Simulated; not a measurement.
LiCNO (R3m): gap against strain (isotropic on every length)

A 4-atom cell of LiCNO (R3m) from a materials database, relaxed with r2SCAN, then strained (isotropic on every length; changes of length per length, axes as in the cell below) with the atoms relaxed again within the symmetry that is left. The symmetry is R3m (No. 160, trigonal); conventional cell a = 3.235 Å, c = 14.248 Å, 10.76 Å³ an atom. Around Li lie 3 N at 2.15 Å and 3 O at 2.27 Å; around C lie 1 N at 1.18 Å and 1 O at 1.21 Å; around N lie 1 C at 1.18 Å and 3 Li at 2.15 Å; around O lie 1 C at 1.21 Å and 3 Li at 2.27 Å. Calculated for a static, non-magnetic cell.

```
CELL_PARAMETERS angstrom
1.61770 0.93398 4.74919
-1.61770 0.93398 4.74919
0.00000 -1.86796 4.74919
ATOMIC_POSITIONS crystal
Li 0.00658 0.00658 0.00658
C 0.49711 0.49711 0.49711
N 0.41407 0.41407 0.41407
O 0.58224 0.58224 0.58224
```

Gaps are the least over each mesh (PBE 10×10×10, r2SCAN 10×10×10, HSE06 6×6×6 when unstrained) and the special points, which keep their unstrained names; stress is the change from the unstrained cell, compression positive.

```
strain (%)  gap, PBE (eV)  gap, r2SCAN (eV)  gap, HSE06 (eV)  edges, HSE06  mean stress, r2SCAN (GPa)  energy rise, r2SCAN (meV/atom)
     -5.69          5.056             5.527            6.518         T → Γ                     +12.22                            54.9
       0.0          4.901             5.354            6.332         T → Γ                       0.00                             0.0
     +0.58          4.884             5.336            6.312         T → Γ                      -0.71                             0.4
     +2.82          4.824             5.276            6.239         T → Γ                      -2.69                             8.7
```

Between zero and the nearest strains the slope of the HSE06 gap against strain is -0.033 eV per percent for negative and -0.034 for positive strain.

Wall-clock times with 4 atoms in the input: PBE single point (4 runs), 2 to 4.9 s each; r2SCAN single point (4 runs), 4.9 to 9.7 s each; HSE06 single point (4 runs), 35 to 82 s each. They ran on 4 threads of Arm Neoverse N1 or Arm Neoverse V2. Launch command of the longest: `dft run input.yaml --threads 4 --pin off --max-ram 3686MiB --backend cpu --events-out ev --progress --plain --runs-dir out`. Each time covers all that its run computed. The hosts were shared with other jobs. The program was a development build.
